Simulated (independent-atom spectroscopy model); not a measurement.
Microprobe k-ratios of SrNi₂Ge₂

Material: SrNi₂Ge₂, density 6.522 g/cm³ (from a DFT-relaxed cell). Simulated microprobe data: single-scattering Monte Carlo (8000 tracks, Dirac elastic cross sections, Joy-Luo stopping), k-ratios against notional pure-element standards, absorption on the way out, no fluorescence or Coster-Kronig feeding. H to Be give no line.

Input settings:

```yaml
task: "epma"
elements: ["Sr", "Ni", "Ge"]
counts: [1, 2, 2]
density: 6.522   # g/cm^3
beam_energy: 20.0   # keV
take_off_angle: 40   # deg
```

Beam 20 keV at normal incidence, take-off angle 40°.

```
 line  mass share (%)  k-ratio  k / mass fraction  escaping fraction  mean depth (nm)
Sr Lα            25.0    0.139               0.56               0.41              440
Ni Kα            33.5    0.354               1.06               0.97              340
Ge Lα            41.5    0.206               0.50               0.30              450
```

Run: 1.0 s of CPU time on 1 thread of Intel(R) Xeon(R) Processor @ 2.60GHz (shared host), peak memory 0.87 GiB. The time includes the standards where they had not yet been cached.
